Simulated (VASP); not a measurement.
MgZnO2:

```
Zn Mg O
1.0
     3.30570    0.00000    0.00000
    -1.65285    2.86282    0.00000
     0.00000    0.00000    5.20910
Zn Mg O
1 1 2
Direct
  0.66667 0.33333 0.00318
  0.33333 0.66667 0.49674
  0.66667 0.33333 0.38934
  0.33333 0.66667 0.88273
```

The cell comes from a database or a generator and needn't be the stable form of this composition.

- Program: VASP 6.6.1
- Task: single point
- Functional: PBE
- Potentials or basis: VASP PAW PBE potentials, release 64 (Zn, Mg, O)
- Cutoff: 520 eV
- k mesh: 9 × 9 × 5
- Occupations: fermi-dirac, width 0.05 eV
- Spin: no spin polarisation

On this cell: pressure -0.5 GPa; largest force 0.069 eV/Å; band gap on the k mesh 1.71 eV, direct.

The same run follows on a disturbed copy (atoms moved at random, drawn with an rms of 0.05 Å):

```
CELL_PARAMETERS angstrom
3.30570 0.00000 0.00000
-1.65285 2.86282 0.00000
0.00000 0.00000 5.20910
ATOMIC_POSITIONS crystal
Zn 0.65189 0.34128 0.00720
Mg 0.31456 0.66566 0.48966
O 0.65231 0.32018 0.38855
O 0.32921 0.65413 0.88215
```

What changes?

The energy moves by +12.9 meV/atom; pressure 0.1 GPa; largest force 0.714 eV/Å; band gap on the k mesh 1.64 eV, direct.

Forces in eV/Å, atoms in the order of the input:
```
Zn   0.511 -0.376 -0.316
Mg   0.315 -0.330  0.475
O   -0.254  0.329  0.045
O   -0.572  0.377 -0.204
```

Stress tensor (GPa, compression positive):
```
 0.45 -0.68  1.45
-0.68  0.09 -1.16
 1.45 -1.16 -0.35
```

Timing: of two timed runs behind this (PBE single point; inputs of 4 atoms), the shorter needed 36 s of wall time and the longer 2.1 min, on one MPI rank of Intel Xeon Platinum 8559C (Emerald Rapids). Launch command: `mpirun -np 1 vasp_std > vasp.out`. The hosts were shared, so the times are rough.
